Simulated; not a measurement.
Run this with the program, Python API and show what comes out.

Script `plan.py`:
```python
"""What the engine would do for Sn4Au, without solving."""

import dft

sn4au = (
    dft.Lattice.from_parameters(6.5124, 6.5162, 11.7065, alpha=90, beta=90, gamma=90)
    .space_group(41, hermann_mauguin="Aea2")
    .atom("Sn", (0.1639, 0.3395, 0.1208))
    .atom("Sn", (0.3312, 0.6642, 0.3591))
    .atom("Au", (0.0, 0.0, 0.0))
    .primitive()
)

job = (
    sn4au.calculation()
    .kpoints(length=22)
    .occupations("cold")
    .scf(tolerance=1e-08)
)
session = job.session()
print("features:", ", ".join(session.active_features))
print("SCF threshold (eV):", session.dr2_threshold)
planned = session.plan(dry_run=True)
told = planned.describe()
for name in ("ecut_ev", "ecutrho_ev", "n_bands", "nominal_top_band", "n_pw_range", "fft_dense", "fft_smooth", "n_sym_ops", "cell_volume_ang3"):
    print(f"{name:18s} {told[name]}")
for notice in planned.prep()["deck_notices"]:
    print("resolved:", notice["kind"])
```

`python plan.py` gives:
```text
DeckWarning: basis.ecutwfc = 420 eV, auto-derived from the records' recommended cutoffs: set by Sn (normal level)
features: AnyPaw, Paw, PbeFamilyXc, GeneratedGeometry, FractionalOccupations, ColdSmearing
SCF threshold (eV): 1e-08
ecut_ev            420.0
ecutrho_ev         1680.0
n_bands            85
nominal_top_band   75
n_pw_range         [4834, 4876]
fft_dense          [45, 45, 45]
fft_smooth         [45, 45, 45]
n_sym_ops          4
cell_volume_ang3   248.38910747586004
resolved: crystallographic_orbits
resolved: space_group_sites
resolved: cutoff_auto_derived
resolved: cutoff_auto_derived
resolved: n_bands_auto_derived
resolved: mixing_algorithm_auto_resolved
resolved: check_enabled
```
(Warnings from the package without file and line.)

Timing: the run behind this (10 atoms in its input) took 0.5 s of wall time on one thread of Intel Xeon 6975P-C (Granite Rapids). The host was shared, so the time is rough. The program was a development build.
